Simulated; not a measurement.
InAs, 4 atoms in the cell. The structure is hexagonal, space group P6_3mc (No. 186). The conventional cell has a = 4.311 Å, b = 4.311 Å, c = 7.089 Å, α = 90.00°, β = 90.00°, γ = 120.00°. Around In (site symmetry 3m) lie 4 As at 2.64 to 2.65 Å. Around As (site symmetry 3m) lie 4 In at 2.64 to 2.65 Å. Measurements of this composition are mostly on another form, of space group No. 216.

* Program: an electronic-structure code
* Task: band structure
* Functional: HF
* Potentials or basis: built-in PAW
* Cutoff: 420 eV (not typed: the program's choice for these potentials)
* k mesh: 4 × 4 × 2
* Occupations: fermi-dirac, width 0.05 eV
* Spin: no spin polarisation
* Path: [["G", "M", "K", "G", "A", "L", "H", "A"], ["L", "M"], ["K", "H"]]
* Points for each segment of the path: 4

Potentials or basis: built-in PAW.

Launch:

```sh
$ dft run input.yaml --threads 2 --pin off --max-ram 5632MiB --backend cpu --events-out ev --progress --plain --runs-dir out
```

Hardware: 2 threads of Intel(R) Xeon(R) Processor @ 2.50GHz (Skylake/Cascade Lake), with other jobs on the host.

Q: How long does it take, and how much memory?

A: Wall time 11 min on 2 threads of Intel(R) Xeon(R) Processor @ 2.50GHz (Skylake/Cascade Lake), on a shared host, peak memory 1.2 GiB. Counts: scf iterations 35, plane waves 2237, k points 8, bands 38.
